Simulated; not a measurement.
# SrO (Fm-3m): further runs, part 3 of 3

Earlier steps stand in the parts before.

### Step 6. Relaxation of cell and atoms, PBEsol, target pressure 30 GPa, at which the enthalpy is minimised

Contents of input.yaml:

```yaml
crystal:
  lattice:
    - [0.0, 2.5663, 2.5663]
    - [2.5663, 0.0, 2.5663]
    - [2.5663, 2.5663, 0.0]
  atoms:
    - { symbol: Sr, position: [0.5, 0.5, 0.5] }
    - { symbol: O, position: [0.0, 0.0, 0.0] }
kpoints:
  mp_grid: { grid: [9, 9, 9] }
scf:
  occupations: { method: fermi_dirac, width: 0.05 }
hamiltonian:
  xc: pbesol
  pseudopotentials: { kind: all_electron, lapw: { basis_error: 0.001 } }
output:
  forces: true
  stress: true
relax:
  f_tol: 0.005
  max_steps: 60
  cell: { p_target: 30 }
```

Potentials or basis: all-electron LAPW, scalar-relativistic.

The run is started by

```sh
> dft run input.yaml --threads 1 --pin off --max-ram 3072MiB --backend cpu --events-out ev --progress --plain --runs-dir out
```

The program printed:

```text
Warning: RAYON_NUM_THREADS=1 ignored (pool sized by the plan → 1); use --threads N
The last accepted step is kept in <dir> (removed where the run ends without a failure and the disk answers)
LAPW: plane waves up to 7.760 Å⁻¹, error target 1.0e-3 eV per atom; small_component_spin mean_spin; O in spheres of 1.198 Å, 6 of its electrons in bands, Dirac shells []; Sr in spheres of 1.291 Å, 28 of its electrons in bands, Dirac shells [] (how accurate: hamiltonian.pseudopotentials.lapw.basis_error, Limitations)
Engine: dft, aarch64-unknown-linux-gnu
Pseudopotentials: kind: all_electron
Pseudopotential: Sr, LAPW, valence charge 28, lapw/all_electron/scalar/gaussian/Sr, Koelling and Harmon's equation, gaussian nucleus
Pseudopotential: O, LAPW, valence charge 6, lapw/all_electron/scalar/gaussian/O, Koelling and Harmon's equation, gaussian nucleus
Functional definition: PBEsol
  exchange = pbesol_x
  correlation = pbesol_c
Crystal: 2 atoms, lattice volume = 33.803 Å³
Basis set: ecut = 229.4279854399081 eV, 283 PW (Γ), exchange–correlation at level 2
Bands: 21, of which v1, the nominal top of the filled ones, is band 17 counted from 1 (16 counted from 0)
Symmetry: 48 space group operations
Space group: Fm-3m (ITA 225), of the structure as read, at distance tolerance 3.2e-5 Å
k-points: 35 of 729
Non-local potential: Sr, projectors of the file, none
Non-local potential: O, projectors of the file, none
Initial density: superposition of atomic densities (chi_scale 0.1, normalization cell, long waves kept (reshape's long-wave potential 0.00 eV rms))
Initial wavefunctions: plane waves of lowest kinetic energy (no species holds an atomic orbital)
Functional: x = pbesol(κ = 0.804, μ = 0.12345679012345678), c = pbesol(β = 0.046)
iter 1 solved again at ethr=8.25e-3 eV; its pass at ethr=1.00e-1 eV (dr2=2.81e0 eV) is discarded
SCF iter   1: F=—  HF=-88513.950781 eV  |F-HF|=—  |Δ(HF+E_count)|=         —  Δρ=7.33e-2  dr2=2.80e0  ethr=8.25e-3  ⟨swp⟩=2.0  Hψ=4537  notcnv=0
preconditioner: auto → none  [insulator: Δε(μ)=6.265 eV  Ē_g=17.221 eV  σ=0.050 eV  W_gap=1.00  n_scr=14 (ndim 8)  ℏωp=23.9 eV  f_vac=0.000  D(μ)=0.00/eV (n_scr^D=0)  ε∞_Penn≈2.9]
SCF iter   2: F=—  HF=-88513.352644 eV  |F-HF|=—  |Δ(HF+E_count)|=   5.98e-1  Δρ=4.24e-2  dr2=8.53e-1  ethr=8.25e-3  ⟨swp⟩=3.0  Hψ=2369  notcnv=0
SCF iter   3: F=—  HF=-88512.004367 eV  |F-HF|=—  |Δ(HF+E_count)|=    1.35e0  Δρ=1.86e-2  dr2=1.83e-1  ethr=2.51e-3  ⟨swp⟩=3.0  Hψ=2250  notcnv=0
SCF iter   4: F=—  HF=-88512.038948 eV  |F-HF|=—  |Δ(HF+E_count)|=         —  Δρ=1.64e-2  dr2=1.46e-1  ethr=5.39e-4  ⟨swp⟩=3.0  Hψ=2415  notcnv=0
the basis was enlarged: its passes take 33.2 KiB over the memory plan, 1 of 1 planned eigensolver slots
SCF iter   5: F=—  HF=-88511.975626 eV  |F-HF|=—  |Δ(HF+E_count)|=   6.33e-2  Δρ=5.44e-3  dr2=1.62e-2  ethr=4.30e-4  ⟨swp⟩=2.0  Hψ=2111  notcnv=0
iter 6 solved again at ethr=1.48e-7 eV; its pass at ethr=4.75e-5 eV (dr2=5.04e-5 eV) is discarded
SCF iter   6: F=—  HF=-88511.967736 eV  |F-HF|=—  |Δ(HF+E_count)|=   7.89e-3  Δρ=3.00e-4  dr2=5.03e-5  ethr=1.48e-7  ⟨swp⟩=2.9  Hψ=3678  notcnv=0
SCF iter   7: F=—  HF=-88511.967688 eV  |F-HF|=—  |Δ(HF+E_count)|=   4.81e-5  Δρ=8.07e-5  dr2=3.51e-6  ethr=1.48e-7  ⟨swp⟩=2.0  Hψ=2100  notcnv=0
SCF iter   8: F=-88511.967691 eV  HF=-88511.967691 eV  |F-HF|=2.80e-8  |Δ(HF+E_count)|=   3.96e-6  Δρ=6.95e-6  dr2=2.26e-8  ethr=1.03e-8  ⟨swp⟩=2.0  Hψ=2100  notcnv=0
SCF 1 converged in 8 iterations: F = -88511.967691 eV  dr2 = 2.26e-8
relax step   1: F+E_penalty+E_count = -88511.96769144 eV  Δ(F+E_penalty+E_count) = +0.000e0 eV  max|allowed force component| = 4.725e-31 eV/Å  Δτ_max = 0.0000 Å  P = -0.548 GPa  Ω = 33.803 Å³  (8 SCF iters, accepted)
Crystal: 2 atoms, lattice volume = 29.096 Å³
Basis set: ecut = 253.54616855810997 eV, 283 PW (Γ), exchange–correlation at level 2
Initial density: handed on by an earlier stage of this run
[... 8 lines left out ...]
SCF iter   5: F=-88511.737190 eV  HF=-88511.737190 eV  |F-HF|=1.41e-7  |Δ(HF+E_count)|=   5.67e-6  Δρ=1.73e-5  dr2=5.23e-8  ethr=1.60e-9  ⟨swp⟩=3.0  Hψ=2176  notcnv=0
SCF 2 converged in 5 iterations: F = -88511.737190 eV  dr2 = 5.23e-8
relax step   2: F+E_penalty+E_count = -88511.73718989 eV  Δ(F+E_penalty+E_count) = +2.305e-1 eV  max|allowed force component| = 2.260e-32 eV/Å  Δτ_max = 0.0000 Å  P = +18.744 GPa  Ω = 29.096 Å³  (5 SCF iters, accepted)
Crystal: 2 atoms, lattice volume = 26.915 Å³
Basis set: ecut = 267.06332912335944 eV, 283 PW (Γ), exchange–correlation at level 2
iter 1 solved again at ethr=9.80e-8 eV; its pass at ethr=1.00e-1 eV (dr2=3.33e-5 eV) is discarded
SCF iter   1: F=—  HF=-88511.382078 eV  |F-HF|=—  |Δ(HF+E_count)|=         —  Δρ=5.85e-4  dr2=3.27e-5  ethr=9.80e-8  ⟨swp⟩=5.3  Hψ=4404  notcnv=0
preconditioner: auto → none  [insulator: Δε(μ)=2.801 eV  Ē_g=17.128 eV  σ=0.050 eV  W_gap=1.00  n_scr=14 (ndim 8)  ℏωp=26.8 eV  f_vac=0.050  D(μ)=0.00/eV (n_scr^D=0)  ε∞_Penn≈3.4]
SCF iter   2: F=—  HF=-88511.381963 eV  |F-HF|=—  |Δ(HF+E_count)|=   1.15e-4  Δρ=8.67e-4  dr2=2.68e-4  ethr=9.62e-8  ⟨swp⟩=3.0  Hψ=2277  notcnv=0
SCF iter   3: F=—  HF=-88511.381817 eV  |F-HF|=—  |Δ(HF+E_count)|=   1.46e-4  Δρ=2.54e-4  dr2=1.36e-5  ethr=9.62e-8  ⟨swp⟩=3.0  Hψ=2257  notcnv=0
[... 16 lines left out ...]
Crystal: 2 atoms, lattice volume = 27.455 Å³
Basis set: ecut = 263.5504753815609 eV, 283 PW (Γ), exchange–correlation at level 2
iter 1 solved again at ethr=1.52e-10 eV; its pass at ethr=1.00e-1 eV (dr2=5.17e-8 eV) is discarded
SCF iter   1: F=—  HF=-88511.490306 eV  |F-HF|=—  |Δ(HF+E_count)|=         —  Δρ=1.31e-5  dr2=4.92e-8  ethr=1.52e-10  ⟨swp⟩=5.7  Hψ=4334  notcnv=0
preconditioner: auto → none  [insulator: Δε(μ)=2.879 eV  Ē_g=17.024 eV  σ=0.050 eV  W_gap=1.00  n_scr=14 (ndim 8)  ℏωp=26.5 eV  f_vac=0.050  D(μ)=0.00/eV (n_scr^D=0)  ε∞_Penn≈3.4]
SCF iter   2: F=—  HF=-88511.490311 eV  |F-HF|=—  |Δ(HF+E_count)|=   4.91e-6  Δρ=1.89e-5  dr2=1.33e-7  ethr=1.45e-10  ⟨swp⟩=3.0  Hψ=2271  notcnv=0
iter 3 solved again at ethr=7.06e-12 eV; its pass at ethr=1.45e-10 eV (dr2=2.40e-9 eV) is discarded
SCF iter   3: F=-88511.490311 eV  HF=-88511.490311 eV  |F-HF|=3.22e-9  |Δ(HF+E_count)|=   1.07e-7  Δρ=2.48e-6  dr2=2.40e-9  ethr=7.06e-12  ⟨swp⟩=2.0  Hψ=3706  notcnv=0
SCF 5 converged in 3 iterations: F = -88511.490311 eV  dr2 = 2.40e-9
relax step   5: F+E_penalty+E_count = -88511.49031058 eV  Δ(F+E_penalty+E_count) = +8.386e-3 eV  max|allowed force component| = 2.547e-31 eV/Å  Δτ_max = 0.0000 Å  P = +29.998 GPa  Ω = 27.455 Å³  (3 SCF iters, accepted)
iter 1 solved again at ethr=7.10e-12 eV; its pass at ethr=1.00e-1 eV (dr2=2.41e-9 eV) is discarded
SCF iter   1: F=—  HF=-88511.490308 eV  |F-HF|=—  |Δ(HF+E_count)|=         —  Δρ=2.49e-6  dr2=2.46e-9  ethr=7.10e-12  ⟨swp⟩=3.1  Hψ=3747  notcnv=0
preconditioner: auto → none  [insulator: Δε(μ)=2.878 eV  Ē_g=17.024 eV  σ=0.050 eV  W_gap=1.00  n_scr=14 (ndim 8)  ℏωp=26.5 eV  f_vac=0.050  D(μ)=0.00/eV (n_scr^D=0)  ε∞_Penn≈3.4]
SCF iter   2: F=-88511.490313 eV  HF=-88511.490313 eV  |F-HF|=5.09e-10  |Δ(HF+E_count)|=   4.97e-6  Δρ=1.24e-6  dr2=5.85e-10  ethr=7.10e-12  ⟨swp⟩=3.0  Hψ=2380  notcnv=0
SCF 6 converged in 2 iterations: F = -88511.490313 eV  dr2 = 5.85e-10
relax step   6: F+E_penalty+E_count = -88511.49031264 eV  Δ(F+E_penalty+E_count) = -2.060e-6 eV  max|allowed force component| = 8.217e-31 eV/Å  Δτ_max = 0.0000 Å  P = +29.998 GPa  Ω = 27.455 Å³  stress off target by 2.18e-3 GPa  SCF on the basis re-selected at this cell (its energy is not comparable with the rows above)  (2 SCF iters)
basis re-selected at this cell: Δ(F+E_penalty+E_count) = -2.060e-6 eV, ΔP = +0.000 GPa vs the last step (what re-selecting the basis moved, after the strain that the cell walked since its last selection, with what the two solves' SCF thresholds leave and, on support functions, any second-order correction that the steps lacked; it is no measure of the basis error at this ecutwfc). This SCF's stress stands 2.18e-3 GPa from its target on what of the cell is left free (relax.cell.stress_tol is 5.00e-2 GPa) and its largest allowed force component is 8.22e-31 eV/Å (relax.f_tol is 5.00e-3 eV/Å): within both
SCF converged after 2 iterations
Free energy (F): -88511.490313 eV
Harris-Foulkes:  -88511.490313 eV  (|F-HF|=5.09e-10)
Internal energy: -88511.490313 eV  (E = F + TS)
E sigma→0 (E₀):  -88511.490313 eV
Fermi energy:    13.836026 eV
--- Per-component energies (eV) ---
  E_band       = -3061.092856
  E_kinetic    = 91079.887726
  E_xc         = -3042.197010
  E_electrostatic = -176549.181028  (all electrons and nuclei)
  E_smearing   = -0.000000  (= −TS)
  E_closure    = 0.000000  (closes the sum)
  E_atoms      = -88499.320332  (free atoms, spherical and without spin; not in F)
  Σ components = -88511.490313   (vs F -88511.490313, Δ=0.00e0)
  Basis errors (estimates in eV, not in F): energy 4.9e-4 per atom: plane waves 4.7e-4 (2.5e-4 summed), levels above the bands 3.1e-46, relativity 4.6e-8, radial functions 2.1e-5, core shells 4.9e-7; eigenvalues (radial functions only) 2.6e-5; not estimated: angular momenta, meshes, grids; target (lapw.basis_error) 1.0e-3; muffin-tin radii O 1.118 Å, Sr 1.204 Å
--- Forces (eV/Å), atoms counted from 1 ---
  atom   1  Sr    -0.00000000     0.00000000    -0.00000000
  atom   2  O     -0.00000000     0.00000000     0.00000000
  max |Σ_I F_I| component: 5.42e-31 eV/Å
--- Stress (GPa, compression-positive) ---
       29.997825      -0.000000       0.000000
       -0.000000      29.997825       0.000000
        0.000000       0.000000      29.997825
  P = ⅓ Tr σ = 29.9978 GPa (299.978 kbar)
--- Relaxed structure (5 steps of the walk, 5 accepted, 1 SCFs on fresh bases) ---
  F+E_penalty+E_count = -88511.49031264 eV   max|allowed force component| = 8.217e-31 eV/Å   (the final SCF, on the basis selected at the relaxed cell)
  cell:  # Å, volume = 27.4553 Å³
    - [1.2467753102496692e-33, 2.3944111038621663, 2.3944111038621663]
    - [2.3944111038621663, 8.518825114853844e-34, 2.3944111038621663]
    - [2.3944111038621663, 2.3944111038621663, 1.235629183663363e-33]
  atoms:
    - { symbol: Sr, position: [0.5, 0.5, 0.5] }
    - { symbol: O, position: [-1.524391224539857e-35, 1.055347770835294e-35, 1.8370868603429052e-35] }
```

Wall time 21 s (1 thread of Arm Neoverse V1, shared host); peak memory 0.27 GiB.

What came out:

| Quantity | Value |
| --- | --- |
| Free energy | -88511.4903 eV |
| Relaxed volume | 13.73 Å³/atom |
| Relaxed cell | a = 3.386 Å, b = 3.386 Å, c = 3.386 Å, α = 60.00°, β = 60.00°, γ = 60.00° |
| Space group after relaxing (to 0.05 Å) | Fm-3m (No. 225) |
| Energy change on relaxing (the enthalpy is what falls) | +238.7 meV/atom |
| Ionic steps | 6 |
| Pressure after relaxing | 30.0 GPa |
| Band gap on the k mesh | 2.88 eV |

Step by step:
```csv
step,energy change (eV),largest force (eV/Å),volume (Å³)
1,0.0000,0.0000,33.80
2,0.2305,0.0000,29.10
3,0.5859,0.0000,26.92
4,0.4690,0.0000,27.50
5,0.4774,0.0000,27.46
6,0.4774,0.0000,27.46
```

Final structure:
```
CELL_PARAMETERS angstrom
0.00000 2.39441 2.39441
2.39441 0.00000 2.39441
2.39441 2.39441 0.00000
ATOMIC_POSITIONS crystal
Sr 0.50000 0.50000 0.50000
O 0.00000 0.00000 0.00000
```

Caveat: the volume moved by over 15 %; an odd mesh through Γ misses points on the zone boundary, where band edges often lie.

### Step 7. Overview

| cell | gap on the mesh (eV) | pressure (GPa) |
| --- | --- | --- |
| relaxed | 3.25 | 0.0 |
| relaxed to 5 GPa | 3.22 | 5.0 |
| relaxed to 10 GPa | 3.18 | 10.0 |
| relaxed to 20 GPa | 3.03 | 20.0 |
| relaxed to 30 GPa | 2.88 | 30.0 |

Alike in all rows: task relaxation of cell and atoms; level PBEsol; potentials or basis all-electron LAPW, scalar-relativistic; no spin polarisation; k mesh 9 × 9 × 9; smearing fermi-dirac 0.05 eV; basis error allowed 0.001 eV/atom.

Caveats: an odd mesh through Γ misses points on the zone boundary, where band edges often lie; the volume moved by over 15 % (some runs).

Compare energies only between runs with the same functional and basis.
